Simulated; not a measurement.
**CdO: a single-point run**

The task is a single-point run on CdO. The structure is shown as the input types it.

Program: an electronic-structure code. Level of theory: density functional or hybrid calculation with the settings of its input, plane waves (as first typed). These are calculated values, not measurements.

4 further runs of the same task are left out: 1 for a known fault of the program, 3 that didn't finish.

## (1) The structure to begin with

It takes space group Fm-3m (No. 225, cubic). Conventional cell: a = 4.706 Å, b = 4.706 Å, c = 4.706 Å, α = 90.00°, β = 90.00°, γ = 90.00°. Cd (site symmetry m-3m) is surrounded by 6 O at 2.35 Å. O (site symmetry m-3m) has 6 Cd at 2.35 Å as nearest neighbours.

Coordinates:

```cif
data_structure
_symmetry_space_group_name_H-M 'P 1'
_symmetry_Int_Tables_number 1
_cell_length_a 3.3277
_cell_length_b 3.3277
_cell_length_c 3.3277
_cell_angle_alpha 60.000
_cell_angle_beta 60.000
_cell_angle_gamma 60.000
_cell_volume 26.06
loop_
_atom_site_label
_atom_site_type_symbol
_atom_site_fract_x
_atom_site_fract_y
_atom_site_fract_z
_atom_site_occupancy
Cd1 Cd 0.00000 0.00000 0.00000 1
O1 O 0.50000 0.50000 0.50000 1
```

## (2) The calculation

Input file input.yaml:

```yaml
crystal:
  lattice:
    - [0.0, 2.3530040401, 2.3530040401]
    - [2.3530040401, 0.0, 2.3530040401]
    - [2.3530040401, 2.3530040401, 0.0]
  atoms:
    - { symbol: Cd, position: [0.0, 0.0, 0.0] }
    - { symbol: O, position: [0.5, 0.5, 0.5] }
kpoints:
  mp_grid: { grid: [6, 6, 6] }
hamiltonian:
  xc: r2scan
scf:
  occupations: { method: fermi_dirac, width: 0.02 }
  n_extra_bands: 4
  mixing: { beta: 0.005 }
  max_iter: 58
output:
  forces: true
  stress: true
  eigenvalues: true
```

The run is started by

```
> dft run input.yaml --threads 4 --pin off --max-ram 3686MiB --backend cpu --events-out ev --progress --plain --runs-dir out
```

What happens when this is run?

The run converged and reported no error. Convergence says nothing about whether the input makes sense.

Look at the input: scf.mixing.beta is 0.005. The risk: mixing too weak. Here it converged all the same; such a setting changes the road, not the converged state.

To check: delete scf.mixing.beta (the default then holds).

Time and hardware: of two timed runs behind this (inputs of 2 atoms), the shorter took 0.65 s of wall time and the longer 1.2 s, on 4 threads of Arm Neoverse V1. Among them: r2SCAN single point, 0.65 s. The hosts were shared, so the times are rough. The program was a development build.
